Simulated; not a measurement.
Slab: MoS2, a slab with vacuum.

```
Mo S
1.0
     3.18413    0.00000    0.00000
    -1.59206    2.75753    0.00000
     0.00000    0.00000   17.33460
Mo S
1 2
Direct
  0.00000 0.00000 0.00000
  0.33333 0.66667 0.91051
  0.33333 0.66667 0.08949
```

Base run:

```yaml
Program: an electronic-structure code
Functional: r2SCAN
Potentials_or_basis: all-electron LAPW, scalar-relativistic
Cutoff: 241 eV (chosen from the basis error)
Basis_error_allowed: 0.002 eV/atom
k_mesh: 10 × 10 × 2
Occupations: fermi-dirac, width 0.05 eV
Spin: no spin polarisation
```

Its results: band gap on the k mesh 1.82 eV, indirect (least direct gap 2.03 eV); largest force 0.018 eV/Å.

Task: The run is repeated on the same cell with these changes: functional from r2SCAN to PBEsol. What comes out?

Result: Band gap on the k mesh 1.73 eV, indirect (least direct gap 1.93 eV); largest force 0.148 eV/Å.

A k mesh can miss the band edges.

Wall times with 3 atoms in the input: PBEsol band structure, 36 s; r2SCAN band structure, 40 s. They ran on 2 threads of Arm Neoverse V1. This isn't a like-for-like benchmark. The hosts were shared, and the program was a development build.
